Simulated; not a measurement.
Relativity in NbIr

```
CELL_PARAMETERS angstrom
2.87823 0.00000 0.00000
0.00000 2.87823 0.00000
0.00000 0.00000 3.87415
ATOMIC_POSITIONS crystal
Nb 0.50000 0.50000 0.50000
Ir 0.00000 0.00000 0.00000
```

Atoms are numbered in the order listed.

Structure from Materials Project entry mp-1359 (possibly hypothetical), not relaxed further.

One fixed cell is solved with PBEsol by frozen-core PAW under different relativistic treatments. Pressure is positive in compression.

The runs use a Γ-centred 14×14×11 k mesh, Fermi–Dirac smearing of 0.05 eV, cutoff 420 eV, no spin polarisation; the PAW files were made with PBE, and the program remakes their frozen cores for this functional.

```
                 setting  P (GPa)  lowest level at Γ above −25 eV, from the valence-band top or, without a gap, the Fermi level (eV)
     scalar-relativistic        ?                                                                                              -8.41
with spin–orbit coupling        ?                                                                                              -8.42
```

(1) Give the missing entry: row "with spin–orbit coupling", column "P (GPa)".

(2) Fill in "P (GPa)" for the row "scalar-relativistic".

Answers

(1) -7.95.

(2) -8.03.

Time and hardware: of two timed runs behind this (inputs of 2 atoms), the shorter took 21 s of wall time and the longer 52 s, on one thread of Arm Neoverse V1 or Arm Neoverse V2. Launch command: `dft run input.yaml --threads 1 --pin off --max-ram 2048MiB --backend cpu --events-out ev --progress --plain --runs-dir out`. The hosts were shared with other jobs. The program was a development build.
